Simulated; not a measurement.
CdS (F-43m): volume and gaps against pressure

```yaml
crystal:
  lattice:
    - [2.93927, 2.93927, 0.00000]
    - [-2.93927, 2.93927, 0.00000]
    - [0.00000, 2.93927, 2.93927]
  atoms:
    - { symbol: Cd, position: [0.00000, 0.00000, 0.00000] }
    - { symbol: S, position: [0.75000, 0.25000, 0.50000] }
```

This is the zero-pressure cell under r²SCAN. Cell and atoms are relaxed by PAW (default files of the program, cutoff 500 eV, stress met within about 0.05 GPa) at each pressure, in this structure whether or not another phase would take over; P is the pressure reached, less that of this cell. Levels come from r²SCAN, PAW on the program's default frozen-core files (fitted under PBE), scalar-relativistic; k mesh 8×8×8, fixed occupations, cutoff 500 eV. Conduction levels are in eV over the valence top (at Γ), at fixed fractional wave vectors. Zone-centre phonons come from finite displacements by PAW, without the LO-TO term.

| P (GPa) | V/V₀ | Γ | L | X | T2 TO (cm⁻¹) |
| --- | --- | --- | --- | --- | --- |
| -1.97 | 1.0358 | 1.460 | 3.383 | 3.939 | 213.3 |
| 0.00 | 1.0000 | 1.542 | 3.444 | 3.889 | 227.9 |
| 2.00 | 0.9696 | 1.613 | 3.493 | 3.842 | 241.0 |
| 4.01 | 0.9435 | 1.673 | 3.533 | 3.796 | 252.8 |
| 6.98 | ? | ? | ? | ? | ? |
| 9.98 | 0.8826 | 1.815 | 3.614 | 3.673 | 282.8 |
| 14.97 | 0.8439 | 1.903 | 3.654 | 3.581 | 303.9 |

Task: Fit the third-order Birch-Murnaghan equation to the rows shown.

Result: With f = [(V₀/V)^(2/3) − 1]/2, the normalised pressure F = P/[3f(1 + 2f)^(5/2)] is 59.9 GPa at f = -0.0116, 60.9 GPa at f = 0.0104, 61.3 GPa at f = 0.0198, 62.2 GPa at f = 0.0434, 62.8 GPa at f = 0.0599. The line F = B₀[1 + (3/2)(B′ − 4)f] gives B₀ = 60.4 GPa and B′ = 4.4.

Task: What are the volume deformation potentials and pressure coefficients of these levels at zero pressure?

Result: 

| level | dE/dlnV (eV) | dE/dP = −(dE/dlnV)/B₀ (meV/GPa) | mean slope up to 2.0 GPa (meV/GPa) |
| --- | --- | --- | --- |
| Γ | -2.30 | 38.1 | 35.2 |
| L | -1.66 | 27.5 | 24.6 |
| X | 1.48 | -24.6 | -23.9 |

dE/dlnV is the slope of a cubic fit in ln V at V₀. The last column is read from two rows and shows how the slope bends with pressure.

Task: What mode Grüneisen parameters follow?

Result: γ = −d ln ω/d ln V at V₀ from a quadratic fit in ln V: T2 1.83.

Task: Fill the row at 6.98 GPa.

Result: The fits give V/V₀ = 0.9105 and Γ = 1.750 eV. Computed: V/V₀ = 0.9105, Γ = 1.750, L = 3.579, X = 3.733, T2 TO (cm⁻¹) = 268.6.

Known limits: this zinc-blende form is metastable at ambient conditions; no other phase was computed; many crystals of this kind change structure within this range, and rows or crossings beyond such a change describe a metastable lattice; frozen-core PAW files fitted under PBE, their cores solved anew for the functional of the run; no spin-orbit coupling on heavy atoms; semilocal gaps are low, and the spacing of valleys can be off by tenths of an eV; levels are read at fixed fractional k, so an edge that moves off these points is missed.

Time and hardware: 21 timed runs behind this took 5 to 31 s of wall time each (median 24 s), on one thread of AMD EPYC 9R45 (Zen 5) or Intel Xeon 6975P-C (Granite Rapids). Of these: r2SCAN relaxation (7 runs, 2 atoms), 13 to 31 s each; r2SCAN phonon run (7 runs), 23 to 30 s each. Launch command: `dft run input.yaml --threads 1 --pin off --max-ram 3072MiB --backend cpu --events-out ev --progress --plain --runs-dir out`. This isn't a like-for-like benchmark. The hosts were shared, so the times are rough. The program was a development build.
